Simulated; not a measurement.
## Bi on a Si site in SiO2, calculated

Computed with a plane-wave PAW code (scalar-relativistic, PAW set soft_2): PBEsol, collinear spin where a state has unpaired electrons to hold, 420 eV cutoff, k-mesh 2×2×2 shifted by half a step.

The relaxed host crystal (Kohn–Sham gap 5.82 eV over the whole zone):

```yaml
crystal:
  lattice:
    - [-2.49087, 2.49087, 3.66771]
    - [2.49087, -2.49087, 3.66771]
    - [2.49087, 2.49087, -3.66771]
  atoms:
    - { symbol: Si, position: [0.00000, 0.00000, 0.00000] }
    - { symbol: Si, position: [0.75000, 0.25000, 0.50000] }
    - { symbol: O, position: [0.37500, 0.22143, 0.34643] }
    - { symbol: O, position: [0.97143, 0.62500, 0.84643] }
    - { symbol: O, position: [0.77857, 0.12500, 0.15357] }
    - { symbol: O, position: [0.87500, 0.02857, 0.65357] }
```

Supercell of 24 atoms, rows of the matrix [[1,1,2],[-1,1,0],[-1,-1,0]] times the cell vectors; Bi on a Si site at (0.000, 0.000, 0.000) in fractions of the cell above. Atoms are relaxed at the host's cell; charged cells sit in a uniform background. The cell loses 1 of its 8 Si, so this is a heavily doped crystal.

**Question.** How does the lattice relax around the defect, and where do the electrons go?

**Answer.** Distances from the Bi atom (Å), by shell of the perfect crystal:

```csv
shell,perfect crystal,charge 0,charge -1
4 O,1.62,2.09,2.19
4 Si,3.09,3.21,3.23
```

The largest move of an atom from its ideal place is 0.6 Å at charge 0, 1.0 Å at charge -1, so the cell at charge -1 rearranged and didn't merely relax.

| charge | moment of the cell (μB) | moment on Bi (μB) | gap of the cell on the mesh (eV) | carriers |
| --- | --- | --- | --- | --- |
| 0 | 1.00 | 0.09 | 0.51 | none in the bands |
| -1 | 0.00 | 0.00 | 4.22 | none in the bands |

On this mesh the host's own supercell has a gap of 6.78 eV.

Formation energy of the neutral defect: 7.56 eV, taking atoms from and to the elements' standard states (no corrections for gases), so it belongs to those chemical potentials alone.

Caveats: semilocal functionals make gaps too small, which shifts levels too; small supercell, so energies and levels can be off by tenths of an eV; the atoms kept the symmetry of the start, so a distorted state could lie lower.

Run times: 6 of the runs behind this took 0.94 to 25 s of wall time each (median 7.8 s), on 8 threads of Arm Neoverse V2. For example: PBEsol single point (24 atoms), 0.94 s; PBEsol cell relaxation (6 atoms), 6 s; PBEsol relaxation (2 runs, 24 atoms), 9.6 to 13 s each; PBEsol phonon run, 25 s. Launch command: `dft run input.yaml --threads 8 --pin off --max-ram 16384MiB --backend cpu --events-out ev --progress --plain --runs-dir out`. The times give a sense of scale, and aren't a controlled comparison. The machines were shared, so the times are rough. The program was a development build.
